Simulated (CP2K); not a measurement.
**BaC2: band structure with r2SCAN**

The system is BaC2.

```
CELL_PARAMETERS angstrom
4.78754 0.00000 0.00000
0.73076 4.73144 0.00000
-2.75915 -2.36572 3.11625
ATOMIC_POSITIONS crystal
Ba 0.00000 0.00000 0.00000
C 0.41299 0.41299 0.00000
C 0.58701 0.58701 0.00000
```

The cell comes from a database or a generator and needn't be the stable form of this composition.

```yaml
Program: CP2K 2026.2
Task: band structure
Functional: r2SCAN
Potentials_or_basis: POTENTIAL_UZH Ba GTH-SCAN-q10, C GTH-SCAN-q4; TZVP-MOLOPT-SCAN-GTH basis
Density_cutoff: 9184 eV
k_mesh: 9 × 9 × 9
Occupations: fermi-dirac, width 0.0259 eV
Spin: no spin polarisation
SCF_solver: diagonalisation with k points
Quickstep_method: GPW
EPS_DEFAULT: 1.0E-9
EPS_SCF: 1.0E-6
MAX_SCF: 100
SCF_GUESS: ATOMIC
k_points_reduced_by_the_point_group: yes
Mesh_centred_on_Gamma: yes
CHOLESKY: OFF
EPS_EIGVAL: 1.0E-7
MIXING_METHOD: BROYDEN_MIXING
MIXING_ALPHA: 0.4
NBUFFER: 8
NGRIDS: 5
Basis_sets: Ba TZVP-MOLOPT-SCAN-GTH-q10, C TZVP-MOLOPT-SCAN-GTH-q4
Potentials: Ba GTH-SCAN-q10 of POTENTIAL_UZH, C GTH-SCAN-q4 of POTENTIAL_UZH
ADDED_MOS: "[12]"
Points_a_segment_of_the_path_NPOINTS: 6
Bands_added_on_the_path: 6
REL_CUTOFF_Ry: 60 Ry
MIXING_BETA_1/bohr: 1.5 1/bohr
CUTOFF_of_the_grids: 675 Ry
```

```json
{
 "Pressure": "-0.5 GPa",
 "Largest force": "0.779 eV/Å",
 "Band gap on the k mesh": "1.98 eV, indirect (least direct gap 2.71 eV)",
 "Band gap along the path": "1.95 eV, indirect (least direct gap 2.64 eV)",
 "Mulliken charges": "Ba +1.57; C -0.79 e"
}
```

Forces on the atoms (eV/Å):
```
Ba   0.000  0.000  0.000
C    0.591  0.507  0.000
C   -0.591 -0.507  0.000
```

Stress tensor (GPa, compression positive):
```
-0.87 -0.67  0.00
-0.67 -0.66  0.00
 0.00  0.00 -0.08
```

Levels at the corners of the path, in eV from the valence-band top:
```csv
point,band 6,band 7,band 8,band 9,band 10,band 11,band 12,band 13
Γ,-2.74,-1.63,-0.67,-0.67,3.70,3.70,4.60,5.45
X,-2.87,-1.08,-0.73,-0.70,1.95,6.09,7.09,8.54
Y,-3.04,-1.42,-1.07,-0.47,3.21,6.36,6.38,7.72
S,-3.15,-1.60,-1.30,-0.37,5.06,5.50,6.52,7.55
Γ,-2.74,-1.63,-0.67,-0.67,3.70,3.70,4.60,5.45
Z,-3.16,-0.83,-0.83,-0.22,3.52,6.80,7.04,7.04
S1,-3.15,-1.60,-1.30,-0.37,5.06,5.50,6.52,7.55
N,-3.62,-1.83,-1.49,0.00,5.28,5.95,6.27,6.83
P,-3.37,-0.97,-0.97,-0.01,3.57,3.57,7.37,8.38
Y1,-3.04,-1.42,-1.07,-0.47,3.21,6.36,6.38,7.72
Z,-3.16,-0.83,-0.83,-0.22,3.52,6.80,7.04,7.04
X,-2.87,-1.08,-0.73,-0.70,1.95,6.09,7.09,8.54
P,-3.37,-0.97,-0.97,-0.01,3.57,3.57,7.37,8.38
```

Wall time 61 s on 1 thread of AMD EPYC 9R45 96-Core Processor (Zen 5), with other jobs on the host, peak memory 0.51 GiB.

Caveat: Mulliken charges move with the basis; spin-orbit coupling is left out, which moves the levels of the heavy elements; the basis of atomic orbitals isn't converged, which shifts pressures, moduli and gaps. r2SCAN opens gaps a little over a GGA but as a rule still falls short of measured ones.
